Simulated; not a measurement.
## InSe: the effect of functional

InSe:

```
In Se
1.0
     5.82639   -2.05465    0.00000
     5.82639    2.05465    0.00000
    -1.72323    0.00000    4.77135
In Se
2 2
Cartesian
  10.2693 0.0000 0.2235
  -0.3398 0.0000 4.5479
  6.5489 0.0000 3.1918
  3.3807 0.0000 1.5795
```

The cell comes from a database or a generator and needn't be the stable form of this composition.

Alike in all runs:

```yaml
Program: an electronic-structure code
Task: band structure
Potentials_or_basis: all-electron LAPW, scalar-relativistic
Cutoff: 240 eV (chosen from the basis error)
Basis_error_allowed: 0.002 eV/atom
k_mesh: 7 × 7 × 6
Occupations: fermi-dirac, width 0.05 eV
Spin: no spin polarisation
```

```csv
functional,gap on the mesh (eV),pressure (GPa),largest force (eV/Å)
PBEsol,1.08,-1.1,0.07
LDA,1.00,-2.8,0.09
r2SCAN,?,?,?
```

Task: What does the run with functional r2SCAN give?

Result: gap on the mesh 1.51 eV; pressure -0.1 GPa; largest force 0.03 eV/Å.

Caveats: spin-orbit coupling is left out, which moves the levels of the heavy elements.

A k mesh can miss the band edges.

Wall time of the runs with 4 atoms in the input: PBEsol band structure, 51 s; LDA band structure, 51 s; r2SCAN band structure, 57 s. They ran on 2 threads of Arm Neoverse V2. Each time covers all that its run computed. The hosts were shared, and the program was a development build.
